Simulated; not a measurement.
Computed properties of CdMoO4 (I4_1/a)

All numbers come from an electronic-structure code. Calculated for a static, non-magnetic cell.

Structure: a 12-atom cell of CdMoO4 started from a crystallographic database, at its r2SCAN+rVV10 minimum. It is tetragonal, I4_1/a (No. 88); a = 5.140 Å, c = 11.110 Å in the conventional setting, 12.23 Å³ an atom. Around Cd lie 8 O at 2.38–2.40 Å; around Mo lie 4 O at 1.78 Å; around O lie 1 Mo at 1.78 Å and 2 Cd at 2.38–2.40 Å.

```
Cd Mo O
1.0
    -2.56999    2.56999    5.55491
     2.56999   -2.56999    5.55491
     2.56999    2.56999   -5.55491
Cd Mo O
2 2 8
Direct
  0.75000 0.25000 0.50000
  0.00000 0.00000 0.00000
  0.25000 0.75000 0.50000
  0.50000 0.50000 0.00000
  0.00433 0.90687 0.58520
  0.65687 0.57166 0.40253
  0.32166 0.41913 0.41480
  0.16913 0.25433 0.59747
  0.74567 0.34313 0.91480
  0.09313 0.67834 0.09747
  0.42834 0.83087 0.08520
  0.58087 0.99567 0.90253
```

Relaxed lattice by functional, symmetry kept:
```csv
functional,k mesh,a (Å),c (Å),volume (Å³/atom)
PBE-D3(BJ),6×6×6,5.181,11.241,12.57
r2SCAN+rVV10,6×6×6,5.140,11.110,12.23
```

Band edges at fixed r2SCAN+rVV10 geometry:

| level | k mesh | gap (eV) | kind | edges | least direct gap (eV) | rough cost |
| --- | --- | --- | --- | --- | --- | --- |
| LDA | 8×8×8 | 2.28 | indirect | Γ–X (0.25) → Γ–M (0.50) | 2.33 | 60 core-seconds |
| r2SCAN | 8×8×8 | 2.82 | indirect | Γ–X (0.23) → Γ–M (0.46) | 2.84 | 2.4 core-minutes |
| HSE06 | 4×4×4 | 3.82 | indirect | Γ–X (0.23) → Γ–M (0.46) | 3.85 | 16 core-minutes |
| DDH-PBE0 | 4×4×4 | 4.13 | indirect | Γ–X (0.23) → Γ–M (0.46) | 4.17 | 22 core-minutes |
| PBE0 | 4×4×4 | 4.57 | indirect | Γ–X (0.23) → Γ–M (0.46) | 4.61 | 16 core-minutes |

Wave cutoffs: 420 eV, 500 eV (r2SCAN).
Points off the special ones are mesh points or PBE's searched band edges, reused at the other levels. PBE's own run along the path (2.40 eV) came before the search for the edges and missed one, so it isn't listed. Set aside, since their points miss a band edge that the other levels read or their mesh is too coarse: LC-ωPBE.
Costs come from shared machines and give only the order. The runs had 4 threads of Arm Neoverse V1, with other jobs on the host.

The HSE06 gap is indirect, 3.82 eV (Γ–X (0.23 of the way from Γ) to Γ–M (0.46 of the way from Γ)), below the direct gap of 3.85 eV at Γ.

Direct and least gap lie within 0.04 eV at some levels, so the kind of gap isn't settled.

The runs are scalar-relativistic, without spin-orbit coupling.

The meshes of the hybrids are coarse, so their gaps aren't converged to the digits shown.
